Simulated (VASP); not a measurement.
## SnSb: band structure with TB-mBJ

SnSb:

```
Sb Sn
1.0
     3.80331    0.00000    0.00000
     0.00000    3.80331    0.00000
     0.00000    0.00000    3.80331
Sb Sn
1 1
Direct
  0.00000 0.00000 0.00000
  0.50000 0.50000 0.50000
```

Measurements of this composition are mostly on another form, of space group No. 166.

```json
{
 "Program": "VASP 6.6.1",
 "Task": "band structure",
 "Functional": "TB-mBJ",
 "Potentials or basis": "VASP PAW PBE potentials, release 64 (Sb, Sn)",
 "Cutoff": "500 eV",
 "k mesh": "7 × 7 × 7",
 "Occupations": "fermi-dirac, width 0.02 eV",
 "Spin": "no spin polarisation",
 "Further INCAR settings": "ALGO = Normal; EDIFF = 1e-06; NBANDS = 12"
}
```

```yaml
Band_gap_along_the_path: none (metal or under the smearing width)
```

Levels at the corners of the path, in eV from the Fermi level:
| point | band 1 | band 2 | band 3 | band 4 | band 5 | band 6 | band 7 | band 8 |
| --- | --- | --- | --- | --- | --- | --- | --- | --- |
| Γ | -11.80 | -3.85 | -1.15 | -1.15 | -1.15 | 3.63 | 3.63 | 6.86 |
| X | -9.84 | -8.39 | 0.99 | 0.99 | 1.19 | 1.25 | 2.38 | 2.38 |
| X | -9.84 | -8.39 | 0.99 | 0.99 | 1.19 | 1.25 | 2.38 | 2.38 |
| M | -8.52 | -6.38 | -4.75 | -4.75 | 1.83 | 3.71 | 4.87 | 4.87 |
| M | -8.52 | -6.38 | -4.75 | -4.75 | 1.83 | 3.71 | 4.87 | 4.87 |
| Γ | -11.80 | -3.85 | -1.15 | -1.15 | -1.15 | 3.63 | 3.63 | 6.86 |
| Γ | -11.80 | -3.85 | -1.15 | -1.15 | -1.15 | 3.63 | 3.63 | 6.86 |
| R | -7.61 | -5.06 | -2.36 | -2.36 | -2.36 | -1.40 | -1.40 | -1.40 |
| R | -7.61 | -5.06 | -2.36 | -2.36 | -2.36 | -1.40 | -1.40 | -1.40 |
| X | -9.84 | -8.39 | 0.99 | 0.99 | 1.19 | 1.25 | 2.38 | 2.38 |
| M | -8.52 | -6.38 | -4.75 | -4.75 | 1.83 | 3.71 | 4.87 | 4.87 |
| R | -7.61 | -5.06 | -2.36 | -2.36 | -2.36 | -1.40 | -1.40 | -1.40 |

It took 54 s on 1 thread of Intel(R) Xeon(R) Platinum 8488C (Sapphire Rapids), with other jobs on the host, peak memory 0.17 GiB.

Caveat: spin-orbit coupling is left out, which moves the levels of the heavy elements.
